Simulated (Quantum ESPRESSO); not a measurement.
BiBrO:

```
CELL_PARAMETERS angstrom
3.91600 0.00000 0.00000
0.00000 3.91600 0.00000
0.00000 0.00000 8.07700
ATOMIC_POSITIONS crystal
Bi 0.50000 0.00000 0.84600
Bi 0.00000 0.50000 0.15400
Br 0.50000 0.00000 0.34700
Br 0.00000 0.50000 0.65300
O 0.50000 0.50000 0.00000
O 0.00000 0.00000 0.00000
```

Base run:

* Program: Quantum ESPRESSO 7.5
* Functional: WC
* Potentials or basis: PseudoDojo 0.4.1 SR PBE standard
* Cutoff: 1143 eV
* Density cutoff: 4572 eV
* k mesh: 4 × 4 × 2, shifted
* Occupations: fermi-dirac, width 0.05 eV
* Spin: no spin polarisation

Its results: pressure 0.7 GPa; largest force 0.284 eV/Å; electronic dielectric tensor (diagonal) 7.41, 7.41, 5.67.

Q: The run is repeated on the same cell with these changes: functional from WC to BLYP. What comes out?

A: Pressure 8.7 GPa; largest force 0.725 eV/Å; electronic dielectric tensor (diagonal) 7.07, 7.07, 5.37.

BLYP binds less tightly than WC, so the same cell stands under more pressure.

Caveats: the potentials were made for another functional, which shifts forces and pressure; the cell is more than 3 GPa from zero pressure, which shifts response properties (some runs).

Run times: of two timed runs behind this (inputs of 6 atoms), the shorter took 15 min of wall time and the longer 18 min, on one thread of Intel Xeon at 2.5 GHz (Skylake/Cascade Lake). The hosts were shared with other jobs, which can slow a run.
